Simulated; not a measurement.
## CdS, one structure, two calculations

Cell: a COD entry, its atoms then relaxed with PBE in this cell.

```xyz
4
Lattice="4.1500 0.0000 0.0000 -2.0750 3.5940 0.0000 0.0000 0.0000 6.7370" Properties=species:S:1:pos:R:3 pbc="T T T"
Cd    0.0000    2.3960   -0.0069
Cd    2.0750    1.1980    3.3616
S     0.0000    2.3960    2.5333
S     2.0750    1.1980    5.9018
```

Atoms are numbered from 1 in the order listed; like atoms form one site, named after its first atom.

First run. The numbers come from a DFT calculation (PBE, plane waves and PAW, scalar-relativistic, 420 eV cutoff, Γ-centred 12×12×7 k-points, Fermi–Dirac smearing 0.02 eV).

| site | atom | V_zz (10²¹ V/m²) | η |
| --- | --- | --- | --- |
| Cd | 1 | 0.29 | 0.00 |
| S | 3 | -0.066 | 0.00 |

Second run. The same atoms and settings, except that the functional is LDA.

**Question.** Given the first result, estimate the second.

**Answer.** 

```tsv
site	atom	V_zz	η	change of V_zz
Cd	1	0.26	0.00	-0.03
S	3	-0.087	0.00	-0.02
```

The largest change of V_zz is on Cd, from 0.29 to 0.26.

For the first run: Without spin–orbit coupling (the program notes it for Cd) the gradients can shift by some per cent, and by up to a factor of two, as the program warns.
For the second run: Without spin–orbit coupling (the program notes it for Cd) the gradients can shift by some per cent, and by up to a factor of two, as the program warns.

Of two timed runs behind this (inputs of 4 atoms), the shorter needed 12 s of wall time and the longer 26 s, on one thread of AMD EPYC 9R14 (Zen 4). Launch command: `dft run input.yaml --threads 1 --pin off --max-ram 3072MiB --backend cpu --events-out ev --progress --plain --runs-dir out`. The hosts were shared, and the program was a development build.
